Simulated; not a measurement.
**Varying the input for Na**

All trials start from this input:

```yaml
crystal:
  lattice:
    - [-2.1040267987, 2.1040267987, 2.1040267987]
    - [2.1040267987, -2.1040267987, 2.1040267987]
    - [2.1040267987, 2.1040267987, -2.1040267987]
  atoms:
    - { symbol: Na, position: [0.0, 0.0, 0.0] }
basis:
  ecutwfc: 420
kpoints:
  mp_grid: { grid: [8, 8, 8] }
hamiltonian:
  xc: pbe
scf:
  occupations: { method: gaussian, width: 0.1 }
output:
  forces: true
  stress: true
  eigenvalues: true
```

Command:

```bash
dft run input.yaml --threads 1 --pin off --max-ram 1331MiB --backend cpu --events-out ev --progress --plain --runs-dir out
```

The run converges in 6 SCF iterations on 29 irreducible k-points: pressure -0.04 GPa, no gap.

These settings were drawn at random to show what each does; none of the numbers is a converged property of the crystal. Each trial's input is given as a difference from the reference's; energies are extrapolated to zero smearing where there is one, and pressure is positive in compression. Charged cells sit in a uniform background, and their pressures hang on that convention.

Trial 1:

```diff
 basis:
-  ecutwfc: 420
+  ecutwfc: 280
 scf:
+  mixing: { beta: 0.24, ndim: 12 }
+  initial_density: { chi_scale: 0, normalization: atom }
+  max_iter: 81
+magnetization:
+  magnetic_field: [0, 0, 5]
```

The program refuses the input:

```text
Error: inconsistent input (magnetization.spin_polarized): false but per-atom `spin:`, `per_species`, `initial_magnetization`, `magnetic_field`, or `spin_locking` is set
```

Next try, with these keys changed back:

```diff
-magnetization:
-  magnetic_field: [0, 0, 5]
```

The run converges in 6 SCF iterations on 29 irreducible k-points: energy 121 meV per atom above the reference, pressure -0.07 GPa, no gap. It warns that the cutoff lies under the recommended one, 420 eV for these potentials.

Trial 2:

```diff
 crystal:
   lattice:
-    - [-2.1040267987, 2.1040267987, 2.1040267987]
-    - [2.1040267987, -2.1040267987, 2.1040267987]
-    - [2.1040267987, 2.1040267987, -2.1040267987]
+    - [-1.8805461869, 1.8805461869, 1.8805461869]
+    - [1.8805461869, -1.8805461869, 1.8805461869]
+    - [1.8805461869, 1.8805461869, -1.8805461869]
 kpoints:
-  mp_grid: { grid: [8, 8, 8] }
+  mp_grid: { grid: [2, 2, 2] }
 hamiltonian:
-  xc: pbe
+  xc: rpbe
+  dispersion: vdw-df
 scf:
+  max_iter: 92
+dielectric:
+  field_mesh: kpoints
```

The program refuses the input:

```text
Error: YAML parse error: error: line 14 column 15: hamiltonian.dispersion: `vdw-df` is not `none`, `rvv10`, `d3bj`, `d3bjatm`, `d4` or a map `{method: …, s8: …, a1: …, a2_bohr: …}` (numbers without units, a2 in bohr) or `{method: …, functional: …}`
```

Next try, with these keys changed back:

```diff
 hamiltonian:
-  dispersion: vdw-df
```

The program refuses the input:

```text
Error: dielectric: with output.stress: true / relax.cell: / md.ensemble: npt_langevin / elastic: — a dielectric run assembles no stress — the request is not carried onto its reference SCF, so the run would end without the tensor the deck asked for; drop the stress request and compute the stress in a separate scf run of the same crystal
```

Next try, with these keys changed back:

```diff
-dielectric:
-  field_mesh: kpoints
```

The run converges in 6 SCF iterations on 3 irreducible k-points: pressure 9.33 GPa, no gap.

Trial 3 (the one atom moved, which only shifts the crystal as a whole):

```diff
 crystal:
   atoms:
-    - { symbol: Na, position: [0.0, 0.0, 0.0] }
+    - { symbol: Na, position: [0.084, 0.245, 0.256] }
 basis:
-  ecutwfc: 420
+  ecutwfc: "22 Ry"
+  precision: f64
 kpoints:
-  mp_grid: { grid: [8, 8, 8] }
+  mp_grid: { grid: [7, 1, 1] }
 output:
+  optics: { e_range: [0, 10], sigma: 0.2 }
+magnetization:
+  spin_polarized: true
+  initial_magnetization: 3.0
```

The run converges in 16 SCF iterations on 4 irreducible k-points: energy 1.50 eV per atom below the reference, pressure -3.99 GPa, no gap, cell moment 0.14 μB. It warns that the cutoff lies under the recommended one, 420 eV for these potentials; that optics were asked on partly filled bands; that the starting moments were lost; that the mesh lowers the symmetry.

Trial 4:

```diff
-basis:
-  ecutwfc: 420
+basis: {}
 hamiltonian:
-  xc: pbe
+  xc: rpbe
+  pseudopotentials: { kind: nc }
 scf:
+  n_extra_bands: 3
```

The run converges in 5 SCF iterations on 29 irreducible k-points: at 1197 eV, the cutoff that these potentials take when none is typed, pressure 0.49 GPa, no gap.

Trial 5:

```diff
+total_charge: 0.1
 scf:
+  mixing: { algorithm: broyden, beta: 0.067, ndim: 6 }
+  initial_density: { chi_scale: 0, normalization: atom }
+  eigensolver: { kind: davidson }
+  convergence: { dr2_threshold: "1e-9 eV" }
+  max_iter: 70
```

The run converges in 10 SCF iterations on 29 irreducible k-points: pressure 0.79 GPa (with the neutralising background of the charged cell), no gap. It warns that the SCF threshold is loose for the stress.

Trial 6 (the one atom moved, which only shifts the crystal as a whole):

```diff
 crystal:
   atoms:
-    - { symbol: Na, position: [0.0, 0.0, 0.0] }
+    - { symbol: Na, position: [0.946, 0.566, 0.54], spin: 2.0 }
 basis:
-  ecutwfc: 420
+  ecutwfc: 490
 scf:
+  lower_state_search: "off"
 output:
+  populations: true
+  dos: { method: smearing }
+magnetization:
+  spin_polarized: true
```

The run converges in 15 SCF iterations on 29 irreducible k-points: energy 0.42 meV per atom below the reference, pressure -0.04 GPa, no gap, cell moment 0.00 μB. It warns that the starting moments were lost.